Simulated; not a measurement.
## Structure search for YbIr₂

Computed with DFT PBE, scalar-relativistic, plane waves, PAW. All cells share a 420 eV cutoff and Γ-centred k meshes spaced at most about 0.3 Å⁻¹ (about 0.25 or finer for metals, 2π included). No spin polarisation.

The zero of energy is the elements' standard structures at the same level; no fitted shifts are applied.

All energies are static (0 K, no zero-point motion). Larger cells and other orderings weren't all tried, so the list isn't exhaustive. The k mesh leaves some 4 meV/atom of noise in the energy of each metallic cell. Spin–orbit coupling, which can matter for Ir, is left out. The 4f shell of Yb is treated without a Hubbard U.

Invented guesses and database cells were relaxed alike, and ends that match in structure were merged. ΔE counts from the first row. Coordination counts all near atoms (those within 1.25 times the shortest distance at each site; a plus sign parts nearer from farther groups). The ends were matched against large subsets of the Crystallography Open Database and the Materials Project, so a missing match doesn't prove that a structure is unreported.

```json
{"#": "1", "reached from": "a cell as deposited in COD", "type and space group": "cubic Laves (C15), Fd-3m (No. 227)", "atoms": "6", "Å³/atom": "17.9", "coordination": "Yb 16, Ir 6+6", "ΔE (meV/atom)": "0", "gap on mesh (eV)": "0.00", "in databases": "COD"}
{"#": "2", "reached from": "VAu2 type (Cmcm)", "type and space group": "Cmcm (No. 63)", "atoms": "6", "Å³/atom": "19.7", "coordination": "Yb 4+8, Ir 8+2", "ΔE (meV/atom)": "300", "gap on mesh (eV)": "0.00", "in databases": "no match"}
{"#": "3", "reached from": "Te2Ir type (P-3m1), changed on relaxing", "type and space group": "AlB2, P6/mmm (No. 191)", "atoms": "3", "Å³/atom": "20.9", "coordination": "Yb 12, Ir 3", "ΔE (meV/atom)": "301", "gap on mesh (eV)": "0.00", "in databases": "no match"}
```

The lowest: Space group Fd-3m (No. 227), cubic, a = 7.551 Å. Yb has 12 Ir at 3.13 Å and 4 Yb at 3.27 Å; Ir has 6 Ir at 2.67 Å and 6 Yb at 3.13 Å. Its energy over the elements is −0.60 eV/atom. It is a structure that the Crystallography Open Database (COD) lists.

```xyz
6
Lattice="0.0000 3.7755 3.7755 3.7755 0.0000 3.7755 3.7755 3.7755 0.0000" Properties=species:S:1:pos:R:3 pbc="T T T"
Yb    3.7755    3.7755    3.7755
Yb    5.6633    5.6633    5.6633
Ir    0.9439    0.9439    0.9439
Ir    0.9439    2.8317    2.8317
Ir    2.8317    2.8317    0.9439
Ir    2.8317    0.9439    2.8317
```

The second: Space group Cmcm (No. 63), orthorhombic, a = 9.856 Å, b = 5.203 Å, c = 4.600 Å. Yb is surrounded by 4 Ir at 2.83–2.93 Å, 4 Ir at 3.22 Å and 4 Yb at 3.44–3.50 Å; Ir is surrounded by 6 Ir at 2.66–2.68 Å, 2 Yb at 2.83–2.93 Å and 2 Yb at 3.22 Å. Counting all near atoms, the first has Yb 16, Ir 6+6 and the second has Yb 4+8, Ir 8+2. Cells relaxed within their symmetry can be saddle points.

```cif
data_structure
_symmetry_space_group_name_H-M 'P 1'
_symmetry_Int_Tables_number 1
_cell_length_a 5.5725
_cell_length_b 5.5725
_cell_length_c 4.5997
_cell_angle_alpha 90.000
_cell_angle_beta 90.000
_cell_angle_gamma 55.659
_cell_volume 117.94
loop_
_atom_site_label
_atom_site_type_symbol
_atom_site_fract_x
_atom_site_fract_y
_atom_site_fract_z
_atom_site_occupancy
Yb1 Yb 0.24613 0.75387 0.25000 1
Yb2 Yb 0.75387 0.24613 0.75000 1
Ir1 Ir 0.64940 0.90896 0.25000 1
Ir2 Ir 0.09104 0.35060 0.25000 1
Ir3 Ir 0.35060 0.09104 0.75000 1
Ir4 Ir 0.90896 0.64940 0.75000 1
```

Some structure types and database cells were kept out of the candidates from the start, so a known form may be missing.
